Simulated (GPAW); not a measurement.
Set up this calculation in GPAW 26.7.0, as an ASE script.

| Item | Value |
| --- | --- |
| Task | single point |
| Functional | PBE |
| Potentials or basis | GPAW PAW data sets (gpaw-data 1.2.1) |
| Cutoff | 800 eV |
| Basis | pw |
| k mesh | 7 × 7 × 7 |
| Occupations | gaussian, width 0.05 eV |
| Spin | collinear spin, ferromagnetic start |
| Starting moments | [0.0, 2.0, 0.0, 0.0, 0.0] μB |
| Maxiter | 150 |

The structure of RbVF3 lies in POSCAR:

```
RbVF3
1.0
    4.1820000000      0.0000000000      0.0000000000
    0.0000000000      4.1820000000      0.0000000000
    0.0000000000      0.0000000000      4.1820000000
Rb V F
1 1 3
Direct
    0.0000000000      0.0000000000      0.0000000000
    0.5000000000      0.5000000000      0.5000000000
    0.5000000000      0.0000000000      0.5000000000
    0.0000000000      0.5000000000      0.5000000000
    0.5000000000      0.5000000000      0.0000000000
```

These files were run (other wordings do the same):

run.py

```python
from ase.dft.bandgap import bandgap
from ase.io import read, write
from ase.units import Bohr, GPa
from gpaw import GPAW, PW
from gpaw.elf import elf_from_dft_calculation

atoms = read('POSCAR')
atoms.set_initial_magnetic_moments([0.0, 2.0, 0.0, 0.0, 0.0])

calc = GPAW(mode=PW(800),
            xc='PBE',
            kpts={'size': (7, 7, 7), 'gamma': True},
            occupations={'name': 'methfessel-paxton', 'order': 0, 'width': 0.05},
            nbands=38,
            convergence={'density': 1e-05, 'energy': 1e-05},
            maxiter=150,
            txt='gpaw.txt')
atoms.calc = calc
energy = atoms.get_potential_energy()
forces = atoms.get_forces()
stress = atoms.get_stress()
calc.write('gs.gpw')
write('result.traj', atoms)
print(f'Energy: {energy:.6f} eV')
print('Forces (eV/A):')
print(forces.round(4))
print('Stress (GPa):', (stress / GPa).round(3))
print('Moments:', calc.get_magnetic_moments().round(3))
print('Fermi level:', round(calc.get_fermi_level(), 4), 'eV')
print(f'Gap: {bandgap(calc)[0]:.4f} eV, direct: {bandgap(calc, direct=True)[0]:.4f} eV')

# fields on the real-space grid
write('density.cube', atoms, data=calc.get_pseudo_density() * Bohr**3)
write('potential.cube', atoms, data=calc.get_electrostatic_potential())
write('spin.cube', atoms, data=(calc.get_pseudo_density(spin=0) - calc.get_pseudo_density(spin=1)) * Bohr**3)
write('elf.cube', atoms, data=elf_from_dft_calculation(calc).data)
```

Potentials or basis: GPAW PAW data sets (gpaw-data 1.2.1), pw.

Launch:

```sh
$ OMP_NUM_THREADS=1 python run.py
```

Results of the run:

| Property | Result |
| --- | --- |
| Pressure | 2.0 GPa |
| Band gap on the k mesh | 0.85 eV, indirect (least direct gap 1.19 eV) |
| Net moment | 3.00 μB per cell |
| Site moments | Rb +0.00; V +2.57; F +0.02 μB |

Caveat: an odd mesh through Γ misses points on the zone boundary, where band edges often lie.

Wall time 110 s on 1 thread of Arm Neoverse V1, with other jobs on the host, peak memory 0.29 GiB.
